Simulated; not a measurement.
# LaAl2Ge2 (P-3m1): other levels of theory at one geometry

An exercise on one series of results from a longer session: the logs are not shown, and one member is left open.

Method: DFT at several levels, plane waves, PAW.

1 further run of the same task is left out (it didn't finish).

## The starting structure

Symmetry: P-3m1, No. 164, trigonal system. Conventional cell: a = 4.322 Å, b = 4.322 Å, c = 7.041 Å, α = 90.00°, β = 90.00°, γ = 120.00°. La (site symmetry -3m) is surrounded by 6 Ge at 3.14 Å and 6 Al at 3.57 Å. Al (site symmetry 3m) is surrounded by 4 Ge at 2.58 to 2.59 Å. Ge (site symmetry 3m) is surrounded by 4 Al at 2.58 to 2.59 Å.

As a file:

```cif
data_structure
_symmetry_space_group_name_H-M 'P 1'
_symmetry_Int_Tables_number 1
_cell_length_a 4.3224
_cell_length_b 4.3224
_cell_length_c 7.0415
_cell_angle_alpha 90.000
_cell_angle_beta 90.000
_cell_angle_gamma 120.000
_cell_volume 113.93
loop_
_atom_site_label
_atom_site_type_symbol
_atom_site_fract_x
_atom_site_fract_y
_atom_site_fract_z
_atom_site_occupancy
La1 La 0.00000 0.00000 0.00000 1
Al1 Al 0.33333 0.66667 0.63820 1
Al2 Al 0.66667 0.33333 0.36180 1
Ge1 Ge 0.33333 0.66667 0.27007 1
Ge2 Ge 0.66667 0.33333 0.72993 1
```

An earlier run at PBE left this cell at 22.787 Å³/atom and -0.01 GPa (8×8×4 mesh), metallic.

Levels to run: PBE+SOC; r²SCAN; PBEsol; LDA. Hardware: 4 threads of Intel Xeon at 2.50GHz (Skylake/Cascade Lake), shared host.

The first run:

The input, input.yaml:

```yaml
crystal:
  lattice:
    - [4.3224172299, 0.0, 0.0]
    - [-2.1612086149, 3.7433231268, 0.0]
    - [0.0, 0.0, 7.0414872432]
  atoms:
    - { symbol: La, position: [0.0, 0.0, 0.0] }
    - { symbol: Al, position: [0.3333333333, 0.6666666667, 0.6382024209] }
    - { symbol: Al, position: [0.6666666667, 0.3333333333, 0.3617975791] }
    - { symbol: Ge, position: [0.3333333333, 0.6666666667, 0.2700736064] }
    - { symbol: Ge, position: [0.6666666667, 0.3333333333, 0.7299263936] }
basis:
  ecutwfc: 420
  ecutrho_ratio: 4
kpoints:
  mp_grid: { grid: [8, 8, 4] }
hamiltonian:
  xc: pbe
scf:
  occupations: { method: gaussian, width: 0.05 }
output:
  forces: true
  stress: true
  eigenvalues: true
  populations: true
  hubbard: { sites: [{ species: La, l: f }] }
  dos: { projected: true, de: 0.02 }
  write_density: true
  write_potential: true
  elf: true
  volumetric_format: npy
magnetization:
  noncollinear: true
  spin_orbit: true
```

Launch:

```console
$ dft run input.yaml --threads 4 --pin off --max-ram 8192MiB --backend cpu --events-out ev --progress --plain --runs-dir out
```

Steps of the session up to this table: PBE+SOC; r²SCAN; PBEsol; LDA.

One of the session's tables, all rows but one given; the rest of the session is left out.

| level | pressure (GPa) |
| --- | --- |
| PBE | 0.0 |
| LDA | -4.2 |
| PBEsol | ? |
| PBE+SOC | 0.0 |
| r²SCAN | -1.1 |

Q: Estimate the row for PBEsol from the others.

**Answer.** pressure (GPa): -2.5. In the column «pressure (GPa)» it lies between LDA (-4.2) and r²SCAN (-1.1).

The pressure runs from -4.2 GPa (LDA) to 0.0 GPa (PBE); a negative pressure means that level wants a smaller cell, a positive one a larger cell. Total energies of different levels have different zeros and can't be compared.
